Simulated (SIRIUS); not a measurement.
**Pa in SIRIUS: convergence with wave cutoff**

Input of the first run (wave cutoff 457.7 eV); the others differ in this setting and in those tied to it:

File sirius.json:

```json
{
  "control": {
    "processing_unit": "cpu",
    "verbosity": 2,
    "num_bands_to_print": 24,
    "print_forces": true,
    "print_stress": true
  },
  "parameters": {
    "electronic_structure_method": "pseudopotential",
    "xc_functionals": ["XC_LDA_X", "XC_LDA_C_PW"],
    "gk_cutoff": 5.8,
    "pw_cutoff": 11.6,
    "ngridk": [5, 5, 5],
    "shiftk": [0, 0, 0],
    "smearing": "methfessel_paxton",
    "smearing_width": 0.0018374661,
    "num_bands": 24,
    "num_mag_dims": 0,
    "num_dft_iter": 100,
    "energy_tol": 1e-08,
    "density_tol": 1e-06
  },
  "iterative_solver": {
    "type": "davidson",
    "min_tolerance": 1e-09,
    "tolerance_scale": [0.1, 0.25]
  },
  "mixer": {
    "type": "anderson",
    "beta": 0.7,
    "max_history": 8
  },
  "settings": {
    "tol_ne": 1e-10,
    "pseudo_grid_cutoff": 6.5
  },
  "unit_cell": {
    "lattice_vectors": [
      [-0.61078199315, 0.61078199315, 0.503875692693],
      [0.61078199315, -0.61078199315, 0.503875692693],
      [0.61078199315, 0.61078199315, -0.503875692693]
    ],
    "lattice_vectors_scale": 6.0718678042,
    "atom_coordinate_units": "lattice",
    "atom_types": ["Pa"],
    "atom_files": {
      "Pa": "Pa.json"
    },
    "atoms": {
      "Pa": [
        [0.0, 0.0, 0.0]
      ]
    }
  }
}
```

Potentials or basis: in-house norm-conserving actinide files, LDA (scalar relativistic).

Launch:

```bash
$ upf_to_json Pa.upf
$ OMP_NUM_THREADS=1 sirius.scf --input=sirius.json --output=out.json --task=0
```

Hardware: 1 thread of Arm Neoverse N1, with other jobs on the host.

```tsv
wave cutoff	pressure (GPa)	SCF cycles	CPU time (s)	peak memory (GiB)
457.7 eV	-3287.24	11	14	0.26
659.1 eV	-1061.62	16	29	0.28
897.1 eV	-257.54	12	35	0.29
1171.7 eV	-53.16	12	50	0.31
1482.9 eV	-8.10	13	86	0.37
1830.8 eV	-3.68	13	95	0.41
2421.2 eV	-3.67	13	160	0.55
3094 eV	-3.67	13	220	0.72
```

Against the tightest run, the pressure stays within 0.1 GPa from 1830.8 eV on. The tightest run that finished is the yardstick and may itself not be fully converged.

Caveat, for the tightest run too: the k mesh is coarse (spacing up to 0.50 Å⁻¹), so the values aren't converged; this version's Methfessel-Paxton entropy term is faulty, so the free energy in the log is wrong and no energy is listed.
